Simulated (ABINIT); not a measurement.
The system is LuN.

```xyz
2
Lattice="0.0000 2.3830 2.3830 2.3830 0.0000 2.3830 2.3830 2.3830 0.0000" Properties=species:S:1:pos:R:3 pbc="T T T"
Lu    0.0000    0.0000    0.0000
N     2.3830    2.3830    2.3830
```

Base run:

```yaml
Program: ABINIT 10.8.3 (patched build)
Functional: PW91
Potentials_or_basis: JTH PAW PBE v2.0
Cutoff: 844 eV
k_mesh: 10 × 10 × 10
Occupations: fermi-dirac, width 0.05 eV
Spin: no spin polarisation
```

Its results: band gap on the k mesh none (metal or under the smearing width); pressure 2.1 GPa.

Task: After a change of settings the same cell gave: band gap on the k mesh none (metal or under the smearing width); pressure -4.0 GPa. Which change was it?
A. functional from PW91 to PBE
B. functional from PW91 to LDA
C. functional from PW91 to RPBE
D. functional from PW91 to AM05

Result: D.

AM05 binds more tightly than PW91, so the same cell stands under less pressure.

Caveats: the PAW data sets were made with another functional, which shifts forces and pressure a little.

Time and hardware: 9 timed runs behind this (inputs of 2 atoms) took 1.9 to 3.5 min of wall time each (median 2.6 min), on one thread of Intel Xeon Platinum 8488C (Sapphire Rapids). The hosts were shared with other jobs.
